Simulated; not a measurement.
**Random displacements in AlClO**

The calculation used an electronic-structure code, DFT PBE+D3(BJ), scalar-relativistic, plane waves, PAW. Cutoff 420 eV, Γ-centred 6×6×4 k-points, Gaussian smearing of 0.05 eV. No spin polarisation. Energies are free energies at this smearing, counted from the undisturbed cell; pressure is positive in compression.

The undisturbed cell (as given, not relaxed at this level, and it needn't be the usual structure):

```
Al Cl O
1.0
     3.61000    0.00000    0.00000
     0.00000    3.62000    0.00000
     0.00000    0.00000    7.67000
Al Cl O
2 2 2
Direct
  0.00000 0.50000 0.07000
  0.50000 0.00000 0.93000
  0.50000 0.50000 0.30000
  0.00000 0.00000 0.70000
  0.50000 0.50000 0.94000
  0.00000 0.00000 0.06000
```

The atoms are displaced (Å, in the unstrained cell):

```
atom ux uy uz
 Al1   0.066   0.222   0.067
 Al2   0.246   0.230   0.356
 Cl3   0.103  -0.003   0.200
 Cl4  -0.230  -0.319   0.035
  O5   0.009  -0.182  -0.320
  O6  -0.194   0.053  -0.338
```

The cell is not strained.

Task: What are the energy change, the stress and the forces?

Result: ΔE = 1347.3 meV/atom; stress (xx, yy, zz, yz, xz, xy; compression positive) (35.88, 24.12, -2.86, -11.01, 11.77, -7.33) GPa; gap on the mesh 0.17 eV.
| atom | Fx (eV/Å) | Fy | Fz |
| --- | --- | --- | --- |
| Al1 | 0.88 | -2.63 | 0.13 |
| Al2 | -16.77 | -5.40 | -6.69 |
| Cl3 | -0.17 | 0.28 | -1.94 |
| Cl4 | -0.03 | 0.06 | -1.83 |
| O5 | -2.30 | 8.70 | 1.95 |
| O6 | 18.39 | -1.00 | 8.37 |

Timing: of two timed runs behind this (PBE+D3(BJ) single point; inputs of 6 atoms), the shorter took 6.4 s of wall time and the longer 17 s, on 2 threads (processor not recorded). Launch command: `dft run input.yaml --threads 2 --pin off --max-ram 2560MiB --backend cpu --events-out ev --progress --plain --runs-dir out`. The program was a development build.
